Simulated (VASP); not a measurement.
# GaS in VASP: further runs

The runs below take GaS through single point, with LDA.

All numbers are computed with VASP 6.6.1; they aren't measurements. Logs are shortened: lines on timing, memory, paths and dates and some standing lists are left out, and cuts for length are marked.

### 1 The structure

The cell holds a slab with vacuum, 4 atoms: a = 3.585 Å, b = 3.585 Å, c = 14.650 Å, α = 90.00°, β = 90.00°, γ = 120.00°.

### 2 Single point, LDA

INCAR reads:

```
SYSTEM = GaS
PREC     = Accurate       ! precision mode
ENCUT    = 400            ! plane-wave cutoff, eV
EDIFF    = 1E-7           ! SCF threshold, eV
ISMEAR   = 0              ! smearing method
SIGMA    = 0.05           ! smearing width, eV
LREAL    = .FALSE.        ! projectors in reciprocal space
LASPH    = .TRUE.         ! aspherical terms in the spheres
NELM     = 120            ! most SCF steps
ALGO     = Normal         ! electronic algorithm
ISIF     = 2              ! what is computed and relaxed
LWAVE    = .FALSE.        ! write WAVECAR
LCHARG   = .FALSE.        ! write CHGCAR
LDIPOL   = .TRUE.       
IDIPOL   = 3            
DIPOL    = 0.5 0.5 0.500
GGA      = CA             ! functional
NBANDS   = 31             ! bands
LVHAR    = .TRUE.       
LVACPOTAV= .TRUE.
```

KPOINTS reads:

```
regular mesh
0
G
  7 7 1
  0 0 0
```

POSCAR reads:

```
GaS
1.0
    3.5850000000      0.0000000000      0.0000000000
   -1.7925000000      3.1047010700      0.0000000000
    0.0000000000      0.0000000000     14.6500000000
S Ga
2 2
Direct
    0.3333333333      0.6666666667      0.3412969283
    0.3333333333      0.6666666667      0.6587030717
    0.6666666667      0.3333333333      0.4153583618
    0.6666666667      0.3333333333      0.5846416382
```

Potentials or basis: VASP PAW LDA potentials, release 64 (S, Ga_d).

Launch:

```console
> cat potpaw_LDA.64/S/POTCAR potpaw_LDA.64/Ga_d/POTCAR > POTCAR
> mpirun -np 1 vasp_std > vasp.out
```

OUTCAR:

```text
SYSTEM = GaS
   PREC = Accurate
   ENCUT = 400
   EDIFF = 1E-7
   ISMEAR = 0
   LREAL = .FALSE.
   LASPH = .TRUE.
   NELM = 120
   ISIF = 2
   GGA = CA

 Found      8 irreducible k-points:

 Following reciprocal coordinates:
            Coordinates               Weight
  0.000000  0.000000  0.000000      1.000000
  0.142857  0.000000  0.000000      6.000000
  0.285714  0.000000  0.000000      6.000000
  0.428571  0.000000  0.000000      6.000000
  0.142857  0.142857  0.000000      6.000000
  0.285714  0.142857  0.000000     12.000000
   k-points           NKPTS =      8   k-points in BZ     NKDIM =      8   number of bands    NBANDS=     31
   number of dos      NEDOS =    301   number of ions     NIONS =      4
   total plane-waves  NPLWV =  55296
   dimension x,y,z NGX =    24 NGY =   24 NGZ =   96
   dimension x,y,z NGXF=    48 NGYF=   48 NGZF=  192
   ions per type =               2   2
   NGX,Y,Z   is equivalent  to a cutoff of  11.13, 11.13, 10.89 a.u.
   NGXF,Y,Z  is equivalent  to a cutoff of  22.26, 22.26, 21.79 a.u.
 SYSTEM =  GaS
   PREC   = accura    normal or accurate (medium, high low for compatibility)
   ISTART =      0    job   : 0-new  1-cont  2-samecut
   ICHARG =      2    charge: 1-file 2-atom 10-const
   ISPIN  =      1    spin polarized calculation?
   LNONCOLLINEAR =      F non collinear calculations
   LSORBIT =      F    spin-orbit coupling
   LASPH  =      T    aspherical Exc in radial PAW
   ENCUT  =  400.0 eV  29.40 Ry    5.42 a.u.   5.85  5.85 23.89*2*pi/ulx,y,z
   NELM   =    120;   NELMIN=  2; NELMDL= -5     # of ELM steps
   EDIFF  = 0.1E-06   stopping-criterion for ELM
   LREAL  =      F    real-space projection
   EDIFFG = 0.1E-05   stopping-criterion for IOM
   NSW    =      0    number of steps for IOM
   IBRION =     -1    ionic relax: 0-MD 1-quasi-New 2-CG
   NFREE  =      0    steps in history (QN), initial steepest desc. (CG)
   ISIF   =      2    stress and relaxation
   ISYM   =      2    0-nonsym 1-usesym 2-fastsym
   POTIM  = 0.5000    time-step for ionic-motion
   TEBEG  =    0.0;   TEEND  =   0.0 temperature during run
   PSTRESS=    0.0 pullay stress
   NELECT =      38.0000    total number of electrons
   NUPDOWN=      -1.0000    fix difference up-down
   EMIN   =  10.00;   EMAX   =-10.00  energy-range for DOS
   EFERMI =   0.00;   METHOD = LEGACY
   ISMEAR =     0;   SIGMA  =   0.05  broadening in eV -4-tet -1-fermi 0-gaus
   EFERMI_NEDOS =   21; number of points for ismear=-14 and -15
   IALGO  =     38    algorithm
   IMIX   =      4    mixing-type and parameters
     AMIX     =   0.40;   BMIX     =  1.00
     AMIX_MAG =   1.60;   BMIX_MAG =  1.00
  volume/ion in A,a.u.               =      40.76       275.10
  Fermi-wavevector in a.u.,A,eV,Ry     =   1.007443  1.903791 13.809117  1.014941
  Thomas-Fermi vector in A             =   2.140248
   LORBIT       =      0    0 simple, 1 ext, 2 COOP (PROOUT), +10 PAW based schemes
   GGA     = CA    functional components
   LHFCALC =     F    Hartree Fock is set to
   AEXX    =    0.0000 exact exchange contribution
   IVDW    =     0    specifies the selected vdW correction
   LEPSILON=     F    determine dielectric tensor
   LRPA    =     F    only Hartree local field effects (RPA)
 non-spin polarized calculation
 Gauss-broadening in eV      SIGMA  =   0.05
  energy-cutoff  :      400.00
  volume of cell :      163.06
 maximum number of plane-waves:      2986
 NGX is ok and might be reduce to    24
   NGX = 11   NGY = 11   NGZ = 47

 dipolmoment           0.000000      0.000000     -0.000000 electrons x Angstroem

 number of electron      37.9999978 magnetization

 dipolmoment           0.000000      0.000000      0.000000 electrons x Angstroem

 Free energy of the ion-electron system (eV)
  ---------------------------------------------------
  ext. energy  EPLUGINS =         0.00000000
  ---------------------------------------------------
  free energy    TOTEN  =       -19.04399871 eV

  energy without entropy =      -19.04399871  energy(sigma->0) =      -19.04399871

 E-fermi :  -1.1398     XC(G=0):  -5.8337

 val. band max:       -1.4113715891   @ k =   0.1429   0.0000   0.0000
 cond. band min:       1.0282028835   @ k =   0.0000   0.0000   0.0000
 fundamental gap:      2.4395744727
 Fermi energy:        -1.1397571131

 k-point     1 :       0.0000    0.0000    0.0000
  band No.  band energies     occupation
      1     -15.7631      2.00000
      2     -15.6523      2.00000
      3     -15.6523      2.00000
      4     -15.6037      2.00000
      5     -15.6037      2.00000
      6     -15.5664      2.00000
[... 23 lines left out ...]
     30       8.8555      0.00000
     31       9.1867      0.00000

 k-point     2 :       0.1429    0.0000    0.0000
  band No.  band energies     occupation
      1     -15.7850      2.00000
      2     -15.6875      2.00000
      3     -15.6853      2.00000
      4     -15.6450      2.00000
      5     -15.5912      2.00000
      6     -15.5732      2.00000
[... 23 lines left out ...]
     30       8.1509      0.00000
     31       8.9594      0.00000

 k-point     3 :       0.2857    0.0000    0.0000
  band No.  band energies     occupation
      1     -15.8560      2.00000
      2     -15.7860      2.00000
      3     -15.6945      2.00000
      4     -15.6347      2.00000
      5     -15.5863      2.00000
      6     -15.5632      2.00000
[... 23 lines left out ...]
     30       7.8614      0.00000
     31       8.8876      0.00000

 k-point     4 :       0.4286    0.0000    0.0000
  band No.  band energies     occupation
      1     -15.9069      2.00000
      2     -15.8393      2.00000
      3     -15.6896      2.00000
      4     -15.6318      2.00000
      5     -15.5959      2.00000
      6     -15.5410      2.00000
[... 23 lines left out ...]
     30       8.4693      0.00000
     31       8.9780      0.00000

 k-point     5 :       0.1429    0.1429    0.0000
  band No.  band energies     occupation
      1     -15.8339      2.00000
      2     -15.7617      2.00000
      3     -15.6957      2.00000
      4     -15.6390      2.00000
      5     -15.5797      2.00000
      6     -15.5737      2.00000
[... 23 lines left out ...]
     30       7.9436      0.00000
     31       9.0493      0.00000

 k-point     6 :       0.2857    0.1429    0.0000
  band No.  band energies     occupation
      1     -15.8888      2.00000
      2     -15.8238      2.00000
      3     -15.6911      2.00000
      4     -15.6390      2.00000
      5     -15.5863      2.00000
      6     -15.5525      2.00000
[... 23 lines left out ...]
     30       8.0078      0.00000
     31       9.3574      0.00000

 [... further k-points ...]

------------------------ aborting loop because EDIFF is reached ----------------------------------------

  FORCE on cell =-STRESS in cart. coord.  units (eV):
  Direction    XX          YY          ZZ          XY          YZ          ZX
  --------------------------------------------------------------------------------------
  -------------------------------------------------------------------------------------
  Total       -1.6925893     -1.6925893     -1.8354344      0.0000000      0.0000000      0.0000000
  in kB      -16.6308944    -16.6308944    -18.0344491      0.0000000      0.0000000      0.0000000
  external PRESSURE =     -17.0987460 kB  Pullay stress =       0.0000000 kB

 VOLUME and BASIS-vectors are now :
 -----------------------------------------------------------------------------
  energy-cutoff  :      400.00
  volume of cell :      163.06
      direct lattice vectors                 reciprocal lattice vectors
     3.585000000  0.000000000  0.000000000     0.278940028  0.161046100  0.000000000
    -1.792500000  3.104701070  0.000000000     0.000000000  0.322092201  0.000000000
     0.000000000  0.000000000 14.650000000     0.000000000  0.000000000  0.068259386

 POSITION                                       TOTAL-FORCE (eV/Angst)
 -----------------------------------------------------------------------------------
     -0.00000      2.06980      5.00000        -0.000000      0.000000      0.276143
     -0.00000      2.06980      9.65000        -0.000000      0.000000     -0.276143
      1.79250      1.03490      6.08500        -0.000000     -0.000000      0.173155
      1.79250      1.03490      8.56500         0.000000     -0.000000     -0.173155
 -----------------------------------------------------------------------------------
    total drift:                                0.000001     -0.000000      0.000000

  FREE ENERGIE OF THE ION-ELECTRON SYSTEM (eV)
  ---------------------------------------------------
  free  energy   TOTEN  =       -19.0439987070 eV

  energy  without entropy=      -19.0439987070  energy(sigma->0) =      -19.04399871

 vacuum level on the upper side and lower side of the slab         5.019         5.019
```

OSZICAR:

```text
N       E                     dE             d eps       ncg     rms          rms(c)
DAV:   1     0.284413410821E+03    0.28441E+03   -0.15046E+04   546   0.117E+03
DAV:   2     0.203975639499E+02   -0.26402E+03   -0.25100E+03   593   0.381E+02
DAV:   3    -0.177020199282E+02   -0.38100E+02   -0.37756E+02   595   0.111E+02
[... 13 lines left out ...]
DAV:  17    -0.190439941860E+02   -0.82062E-05   -0.70913E-07   545   0.586E-03    0.145E-03
DAV:  18    -0.190439980917E+02   -0.39058E-05   -0.34044E-07   496   0.237E-03    0.182E-03
DAV:  19    -0.190439984297E+02   -0.33792E-06   -0.23063E-08   498   0.105E-03    0.978E-04
DAV:  20    -0.190439987047E+02   -0.27498E-06   -0.26112E-08   410   0.882E-04    0.200E-04
DAV:  21    -0.190439987070E+02   -0.23047E-08   -0.28783E-09   466   0.428E-04
   1 F= -.19043999E+02 E0= -.19043999E+02  d E =-.527762E-15
```

It took 24 s on 1 thread of AMD EPYC 9R45 (Zen 5), shared host; peak memory 0.15 GiB.

These settings aren't checked as converged: the numbers below hold their error.

What came out:

```yaml
Free_energy: -19.0440 eV
Largest_force: 0.276 eV/Å
Band_gap_on_the_k_mesh: 2.44 eV, indirect (least direct gap 2.56 eV)
Ionisation_potential_of_the_upper_face: 6.43 eV
```

### 3 Single point, LDA

This run uses another cell than the first one, of 46.33 Å³/atom, 1.137 times its volume.

INCAR is that of step 2.

KPOINTS is that of step 2.

POSCAR reads:

```
GaS
1.0
    3.5850000000      0.0000000000      0.0000000000
   -1.7925000000      3.1047010700      0.0000000000
    0.0000000000      0.0000000000     16.6500000000
S Ga
2 2
Direct
    0.3333333333      0.6666666667      0.3603603604
    0.3333333333      0.6666666667      0.6396396396
    0.6666666667      0.3333333333      0.4255255255
    0.6666666667      0.3333333333      0.5744744745
```

Potentials or basis: VASP PAW LDA potentials, release 64 (S, Ga_d).

Launch:

```console
> cat potpaw_LDA.64/S/POTCAR potpaw_LDA.64/Ga_d/POTCAR > POTCAR
> mpirun -np 1 vasp_std > vasp.out
```

Wall time 27 s (1 thread of AMD EPYC 9R45 (Zen 5), shared host); peak memory 0.17 GiB.

The run converged, but some of its settings lie outside the range that counts as converged, so its numbers aren't taken as properties of the slab.

Results:

```
Free energy                            : -19.0436 eV
Largest force                          : 0.276 eV/Å
Band gap on the k mesh                 : 2.44 eV, indirect (least direct gap 2.56 eV)
Ionisation potential of the upper face : 6.43 eV
```
